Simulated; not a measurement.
# HgI

```
Hg I
1.0
    -2.46000    2.46000    5.80500
     2.46000   -2.46000    5.80500
     2.46000    2.46000   -5.80500
Hg I
2 2
Direct
  0.11600 0.11600 0.00000
  0.88400 0.88400 0.00000
  0.34700 0.34700 0.00000
  0.65300 0.65300 0.00000
```

Atoms are numbered in the order listed.

The cell is COD entry 1011078, as deposited and not checked against the literature; nothing was relaxed. It is an old determination, and later ones may differ.

Spin–orbit coupling is left out, though it moves levels of the heavy atoms by tenths of an eV or more.

Levels of theory: DFT, PBE, all-electron LAPW, scalar-relativistic; DFT, PBE, PAW with the program's default frozen-core files, scalar-relativistic.

For LAPW: a Γ-centred 5×5×7 k mesh, Fermi–Dirac smearing of 0.02 eV, basis error target 0.5 meV/atom, no spin polarisation; this mesh doesn't keep the crystal's whole symmetry, which leaves small spurious terms. PAW takes a cutoff of 420 eV at this cell. The runs share mesh, smearing and spin set-up. Values come from LAPW unless marked.

```
Pressure at this cell                                                                                                  : 25.7 kbar
Band gap                                                                                                               : 1.54 eV, indirect from the line S0 (-0.295, 0.295, 0.295)–Γ to the line Γ–M (0.5, 0.5, -0.5)
Stress xx, yy, zz (compression positive)                                                                               : 1.85, 1.85, 3.99 GPa
Largest force                                                                                                          : 0.952 eV/Å on Hg2
Smallest direct gap on the path                                                                                        : 1.94 eV
Löwdin charges (with 0.36 e of the cell spilling out of the atomic basis, so their sizes and signs hang on that basis) : Hg1 0.66, I3 -0.48 e
Bader charges (from the PAW run)                                                                                       : Hg1 +0.25, I3 -0.25 e
Volume per atom                                                                                                        : 35.13 Å³
```

Time and hardware: of two timed runs behind this (inputs of 4 atoms), the shorter needed 2.8 min of wall time and the longer 6.2 min, on one thread (processor not recorded). The program was a development build.
